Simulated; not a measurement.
Cu₃Pd: do energies and stresses tell the same story?

Level of theory: DFT PBE, scalar-relativistic, plane waves, PAW.

Settings: cutoff 420 eV, Γ-centred mesh 12×12×12 on the computed 4-atom cell, Gaussian smearing of 0.10 eV; no spin polarisation.

Relaxed cell: Pm-3m, a = 3.719 Å, b = 3.719 Å, c = 3.719 Å, α = 90.00°, β = 90.00°, γ = 90.00°, 4 atoms in the primitive cell. Whether it is the stable form of this composition wasn't checked.

Energies at zero smearing and pressures from the stress tensor, at volumes with shape and atoms relaxed:
| V (Å³/atom) | E − E(first) (meV/atom) | P (GPa) |
| --- | --- | --- |
| 11.321 | 0.00 | 26.42 |
| 11.707 | -53.03 | 17.90 |
| 12.093 | -87.29 | 10.81 |
| 12.479 | -105.96 | 4.91 |
| 12.864 | -111.67 | 0.02 |
| 13.250 | -106.66 | -4.03 |
| 13.636 | -92.80 | -7.39 |
| 14.151 | -63.05 | -11.00 |

Q: Check P = −dE/dV between neighbouring volumes, and get the bulk modulus from the pressures alone.

A: With 1 eV/Å³ = 160.2 GPa:
```json
{"middle V (Å³/atom)": "11.514", "−ΔE/ΔV (GPa)": "22.013", "mean P (GPa)": "22.160"}
{"middle V (Å³/atom)": "11.900", "−ΔE/ΔV (GPa)": "14.226", "mean P (GPa)": "14.350"}
{"middle V (Å³/atom)": "12.286", "−ΔE/ΔV (GPa)": "7.750", "mean P (GPa)": "7.859"}
{"middle V (Å³/atom)": "12.671", "−ΔE/ΔV (GPa)": "2.371", "mean P (GPa)": "2.468"}
{"middle V (Å³/atom)": "13.057", "−ΔE/ΔV (GPa)": "-2.078", "mean P (GPa)": "-2.002"}
{"middle V (Å³/atom)": "13.443", "−ΔE/ΔV (GPa)": "-5.758", "mean P (GPa)": "-5.708"}
{"middle V (Å³/atom)": "13.894", "−ΔE/ΔV (GPa)": "-9.263", "mean P (GPa)": "-9.193"}
```

The two differ by 0.15 GPa at most. The mean of two end pressures misses the average over a step by about ΔV² P″/12, up to 0.13 GPa here; with that taken off 0.02 GPa remains. Around V = 12.864 Å³/atom, the two neighbours give B = −V ΔP/ΔV = 12.864 × 8.94 / 0.772 = 149.0 GPa, against B0 = 147.9 GPa from the Birch–Murnaghan fit of the energies.

Cost: 9 runs of about 2.5 core-minutes in all, on Arm Neoverse V2 (shared hosts).